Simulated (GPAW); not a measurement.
The system is MoN2.

```
Mo N
1.0
     5.36471   -1.86900    0.00000
     5.36471    1.86900    0.00000
    -1.58576    0.00000    3.87321
Mo N
2 4
Direct
  0.61685 0.61685 0.30784
  0.38315 0.38315 0.69216
  0.58500 0.58500 0.84491
  0.41501 0.41501 0.15509
  0.83340 0.83340 0.55653
  0.16659 0.16659 0.44347
```

The cell comes from a database or a generator and needn't be the stable form of this composition.

Base run:

```yaml
Program: GPAW 26.7.0
Functional: LDA
Potentials_or_basis: the program's PAW data sets (release 1.2.1) made for this functional
Cutoff: 800 eV
Basis: pw
k_mesh: 5 × 5 × 5
Occupations: fermi-dirac, width 0.05 eV
Spin: no spin polarisation
```

Its results: pressure -16.8 GPa; largest force 1.004 eV/Å.

Problem. After a change of settings the same cell gave: pressure -23.7 GPa; largest force 0.993 eV/Å. Which change was it?
A. functional from LDA to PBEsol; potentials or basis from the program's PAW data sets (release 1.2.1) made for this functional to PAW data sets generated in the run's folder for this functional
B. cutoff from 800 eV to 600 eV; k mesh from 5 × 5 × 5 to 5 × 5 × 4
C. functional from LDA to PBE; potentials or basis from the program's PAW data sets (release 1.2.1) made for this functional to GPAW PAW data sets (gpaw-data 1.2.1)

Solution. B.

Caveats: some runs use coarse meshes; forces of over 1 eV/Å show positions far from the minimum, so gaps and moduli don't describe the material at rest (some runs); the cutoff is short for stress and forces, so pressures can be off by a GPa or more (some runs); so large a pressure means that the cell lies far from this level's equilibrium, or that cutoff or potentials fall short (some runs).

Not every run made on this cell is shown here.

Wall-clock times with 6 atoms in the input: LDA single point, 1.8 min; PBEsol band structure, 7.9 min; PBE band structure, 8.9 min; LDA band structure, 9.4 min. They ran on one thread of Arm Neoverse V1 or Arm Neoverse V2. Each time covers all that its run computed. The hosts were shared with other jobs, which can slow a run.
